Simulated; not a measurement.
This script for cell relaxations under several functionals of CsGeBr₃, space group Pm-3m with the program through its Python package holds a mistake.

The script, `lattice.py`:
```python
import dft as az
import numpy as np

CUTOFF = 470
SMEARING = "fixed"
FORCE_TOL = 0.005

def edges_and_angles(cell):
    cell = np.asarray(cell)
    a, b, c = np.linalg.norm(cell, axis=1)
    cosines = cell[1] @ cell[2] / (b * c), cell[0] @ cell[2] / (a * c), cell[0] @ cell[1] / (a * b)
    return (a, b, c, *np.degrees(np.arccos(cosines)))

xtal = (
    az.Lattice.of((5.53332714, 0.0, 0.0), (0.0, 5.53332714, 0.0), (0.0, 0.0, 5.53332714))
    .atom("Cs", (0.0, 0.0, 0.0))
    .atom("Ge", (0.5, 0.5, 0.5))
    .atom("Br", (0.5, 0.5, 0.0))
    .atom("Br", (0.5, 0.0, 0.5))
    .atom("Br", (0.0, 0.5, 0.5))
)

job = (
    xtal.calculation()
    .basis(CUTOFF)
    .kpoints(4)
    .occupations(SMEARING)
    .relax(cell=True, force_tolerance=FORCE_TOL, max_steps=30, fix_cell=["abc"])
)

levels = [("pbesol", "d3bj"), ("pbesol", "none"), ("blyp", "d3bj")]
print("level            a       b       c    alpha   beta  gamma  V/atom  steps")
for name, dispersion in levels:
    seen = []
    run = job.functional(name, dispersion=dispersion).session().plan()
    result = run.execute(on_event=lambda e: seen.append(e) if e["event"] == "relax_step" else None)
    cell = result.lattice.cell_ang
    label = name if dispersion == "none" else f"{name}+{dispersion}"
    print("{:13s} {:7.4f} {:7.4f} {:7.4f} {:6.2f} {:6.2f} {:6.2f}".format(label, *edges_and_angles(cell)), f"{abs(np.linalg.det(cell)) / len(result.lattice.sites):7.3f} {len(seen):5d}")
```

```console
$ python lattice.py
Traceback (most recent call last):
  File "lattice.py", line 28, in <module>
    .relax(cell=True, force_tolerance=FORCE_TOL, max_steps=30, fix_cell=["abc"])
     ~~~~~^^^^^^^^^^^^^^^^^^^^^^^^^^^^^^^^^^^^^^^^^^^^^^^^^^^^^^^^^^^^^^^^^^^^^^
  ...
dft.errors.InputError: .relax(fix_cell[0]='abc'): not one of a, b, c, alpha, beta, gamma, b/a, c/a, c/b, volume, angles, shape  [relax.cell.fix[]]
$ echo $?
1
```
(Library frames cut from the traceback.)

Find the fault and give the corrected script.

The fault: unknown cell word. Mended:

The script, `lattice.py`:
```python
import dft as az
import numpy as np

CUTOFF = 470
SMEARING = "fixed"
FORCE_TOL = 0.005

def edges_and_angles(cell):
    cell = np.asarray(cell)
    a, b, c = np.linalg.norm(cell, axis=1)
    cosines = cell[1] @ cell[2] / (b * c), cell[0] @ cell[2] / (a * c), cell[0] @ cell[1] / (a * b)
    return (a, b, c, *np.degrees(np.arccos(cosines)))

xtal = (
    az.Lattice.of((5.53332714, 0.0, 0.0), (0.0, 5.53332714, 0.0), (0.0, 0.0, 5.53332714))
    .atom("Cs", (0.0, 0.0, 0.0))
    .atom("Ge", (0.5, 0.5, 0.5))
    .atom("Br", (0.5, 0.5, 0.0))
    .atom("Br", (0.5, 0.0, 0.5))
    .atom("Br", (0.0, 0.5, 0.5))
)

job = (
    xtal.calculation()
    .basis(CUTOFF)
    .kpoints(4)
    .occupations(SMEARING)
    .relax(cell=True, force_tolerance=FORCE_TOL, max_steps=30)
)

levels = [("pbesol", "d3bj"), ("pbesol", "none"), ("blyp", "d3bj")]
print("level            a       b       c    alpha   beta  gamma  V/atom  steps")
for name, dispersion in levels:
    seen = []
    run = job.functional(name, dispersion=dispersion).session().plan()
    result = run.execute(on_event=lambda e: seen.append(e) if e["event"] == "relax_step" else None)
    cell = result.lattice.cell_ang
    label = name if dispersion == "none" else f"{name}+{dispersion}"
    print("{:13s} {:7.4f} {:7.4f} {:7.4f} {:6.2f} {:6.2f} {:6.2f}".format(label, *edges_and_angles(cell)), f"{abs(np.linalg.det(cell)) / len(result.lattice.sites):7.3f} {len(seen):5d}")
```

After the fix:

```console
$ python lattice.py
level            a       b       c    alpha   beta  gamma  V/atom  steps
pbesol+d3bj    5.4180  5.4180  5.4180  90.00  90.00  90.00  31.809     5
pbesol         5.4905  5.4905  5.4905  90.00  90.00  90.00  33.103     4
blyp+d3bj      5.5826  5.5826  5.5826  90.00  90.00  90.00  34.797     4
```

Forces vanish by symmetry, so the ions can't move, and the end may be a saddle. The structure comes from a database of computed cells and needn't be a stable or known phase. Wall time of the script: 34 s on 1 thread of Arm Neoverse V2, with other jobs on the host, peak memory 0.53 GiB.
